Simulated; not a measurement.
MoPd:

```xyz
2
Lattice="3.0096 0.0000 0.0000 -1.5048 2.6064 0.0000 0.0000 0.0000 4.9190" Properties=species:S:1:pos:R:3 pbc="T T T"
Pd    0.0000    1.7376    0.0000
Mo    1.5048    0.8688    2.4595
```

The cell comes from a database or a generator and needn't be the stable form of this composition.

The cell isn't the ideal one: volume scaled by 1.25.

| Property | Result |
| --- | --- |
| Program | unnamed code |
| Task | relaxation of cell and atoms |
| Functional | RPBE |
| Potentials or basis | built-in PAW |
| Cutoff | 420 eV |
| Density cutoff | 1680 eV |
| k mesh | 9 × 9 × 5 |
| Occupations | cold, width 0.05 eV |
| Spin | spin-orbit coupling, no magnetisation |

At the start: pressure -26.4 GPa; volume 19.29 Å³/atom.

Problem. How do energy, volume and symmetry change on relaxing?

Solution. Over 6 steps the energy falls by 378.2 meV/atom and the volume is 15.59 Å³/atom (-19.2 %); space group P-6m2 (No. 187, to 0.05 Å).

Step by step:
```csv
step,energy change (eV),largest force (eV/Å),pressure (GPa),volume (Å³)
1,0.0000,0.0000,-26.42,38.59
2,-0.3832,0.0000,-21.28,36.04
3,-0.6739,0.0000,15.00,29.30
4,-0.7528,0.0000,-2.70,31.59
5,-0.7564,0.0000,-0.24,31.21
6,-0.7564,0.0000,0.01,31.17
```

Final structure:
```xyz
2
Lattice="2.7964 0.0000 0.0000 -1.3982 2.4218 0.0000 0.0000 0.0000 4.6028" Properties=species:S:1:pos:R:3 pbc="T T T"
Pd    0.0000    1.6145    0.0000
Mo    1.3982    0.8073    2.3014
```

Caveat: the potentials were made for another functional, which shifts forces and pressure.

Cost: the RPBE cell relaxation with spin-orbit coupling behind this (2 atoms in its input) took 64 s of wall time on 2 threads of Arm Neoverse N1. The host was shared, so the time is rough. The program was a development build.
